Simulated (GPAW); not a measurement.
Runs of GPAW 26.7.0 on I. Symmetry: Cmce, No. 64, orthorhombic system. Conventional cell: a = 7.270 Å, b = 4.790 Å, c = 9.793 Å, α = 90.00°, β = 90.00°, γ = 90.00°. Around I (site symmetry m) lie 1 I at 2.68 Å. 

```csv
task,level,potentials or basis,cell,k mesh,optimizer,fmax,max steps,convergence,gap on the mesh (eV),pressure (GPa),relaxed volume (Å³/atom),largest force (eV/Å)
relaxation of cell and atoms,PBEsol+D3(BJ)+ATM,"PAW data sets generated in the run's folder for this functional, pw",relaxed,5 × 5 × 2,BFGS,0.02 eV/Å,60,density=1e-05 forces=0.0001,0.75,0.0,36.26,0.01
relaxation of cell and atoms,PBEsol+D3(BJ),"PAW data sets generated in the run's folder for this functional, pw",relaxed,5 × 5 × 2,BFGS,0.02 eV/Å,60,density=1e-05 forces=0.0001,0.75,0.0,(b),0.01
relaxation of cell and atoms,PBEsol+D4,"PAW data sets generated in the run's folder for this functional, pw",relaxed,5 × 5 × 2,BFGS,0.02 eV/Å,60,density=1e-05 forces=0.0001,0.75,0.0,37.02,0.01
relaxation of cell and atoms,PBEsol,"PAW data sets generated in the run's folder for this functional, pw",relaxed,5 × 5 × 2,BFGS,0.02 eV/Å,60,density=1e-05 forces=0.0001,0.81,0.0,40.02,-
relaxation of cell and atoms,PBEsol+D3,"PAW data sets generated in the run's folder for this functional, pw",relaxed,5 × 5 × 2,BFGS,0.02 eV/Å,60,density=1e-05 forces=0.0001,(a),0.0,37.56,0.02
```

Alike in all rows: no spin polarisation; cutoff (eV) 600; smearing fermi-dirac 0.05 eV.

Question: Estimate the missing entries.

Answer: (a) 0.87; (b) 35.95.

Caveats: the real-space grid changes only in steps as the cell moves; spin-orbit coupling is left out, which moves the levels of the heavy elements; an odd mesh through Γ misses points on the zone boundary, where band edges often lie; the volume moved by over 15 % at a fixed basis, so the end points are rough (some runs).

A k mesh can miss the band edges, and the runs leave out spin-orbit coupling on I.

Cost: 4 of the runs behind this (GPAW; inputs of 4 atoms) needed 6.5 to 7 min of wall time each, on one thread of Intel Xeon 6975P-C (Granite Rapids). Among them: PBEsol cell relaxation, 6.5 min; PBEsol+D3 cell relaxation, 6.6 min; PBEsol+D3(BJ) cell relaxation, 6.9 min. Each time covers all that its run computed. The hosts were shared with other jobs, which can slow a run.
